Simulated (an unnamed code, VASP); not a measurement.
**Two plane-wave programs on TlCl**

```
CELL_PARAMETERS angstrom
0.00000 3.21955 3.21955
3.21955 0.00000 3.21955
3.21955 3.21955 0.00000
ATOMIC_POSITIONS crystal
Tl 0.00000 0.00000 0.00000
Cl 0.50000 0.50000 0.50000
```

The cell comes from a database or a generator and needn't be the stable form of this composition.

Alike in both runs: task band structure; functional PBE; k mesh 7 × 7 × 7; occupations fermi-dirac, width 0.05 eV; no spin polarisation.

```csv
,VASP,unnamed code
version,VASP 6.6.1,unnamed code
potentials or method,"VASP PAW PBE potentials, release 64 (Tl_d_GW, Cl_GW)",unnamed-code PAW
plane-wave cutoff (eV),900,420
valence electrons in the cell,22,20
```

The unnamed code gave:

| Quantity | Value |
| --- | --- |
| gap on the k mesh at the Fermi level (eV) | 2.72 |
| least direct gap on the mesh (eV) | 2.72 |
| gap along the band path (eV) | 2.42 |
| pressure (GPa) | 0.9 |

Problem. What did VASP give for the same quantities?

Solution. gap on the k mesh at the Fermi level (eV): 2.72; least direct gap on the mesh (eV): 2.72; gap along the band path (eV): 2.43; pressure (GPa): 0.8.

The two sets of potentials don't hold the same shells in valence.

Caveats: spin-orbit coupling is left out, which as a rule narrows the gap of such compounds by several tenths of an eV; the mesh misses the band edges, which the band path finds closer together (VASP); the k mesh misses the band edges, so the gap on the mesh is wider than the one along the path (unnamed code). Expect the measured gap to be larger: semilocal functionals such as PBE lack the derivative discontinuity.

Cost of the runs:

- unnamed code: 2.8 s of wall time on 2 threads of an Arm Neoverse V2, started by `dft run input.yaml --threads 2 --pin off --max-ram 5632MiB --backend cpu --events-out ev --progress --plain --runs-dir out`.

Each time is that of a single run on a host shared with other jobs, which can slow it. A time includes anything else that the run computed. The unnamed code was a development build.
